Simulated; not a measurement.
A plane-wave DFT run (scalar-relativistic PAW potentials unless the input names others): input and command.

```yaml
crystal:
  lattice:
    - [0.0, 2.1667726626, 2.1667726626]
    - [2.1667726626, 0.0, 2.1667726626]
    - [2.1667726626, 2.1667726626, 0.0]
  atoms:
    - { symbol: Mg, position: [0.0, 0.0, 0.0], spin: 2.0 }
basis:
  ecutwfc: 420
kpoints:
  mp_grid: { grid: [16, 16, 16] }
hamiltonian:
  xc: pbe
scf:
  occupations: { method: gaussian, width: 0.1 }
  max_iter: 100
output:
  forces: true
  eigenvalues: true
  stress: true
```

```bash
dft run input.yaml --threads 1 --pin off --max-ram 2560MiB --backend cpu --events-out ev --progress --plain --runs-dir out
```

**Question.** What will the program do with this input?

**Answer.** The program refuses it, because of a moment without spin polarisation (crystal.atoms[0].spin: not typed → 2.0). Without that key it is accepted.

Abridged log:
```
Error: inconsistent input (magnetization.spin_polarized): false but per-atom `spin:`, `per_species`, `initial_magnetization`, `magnetic_field`, or `spin_locking` is set
```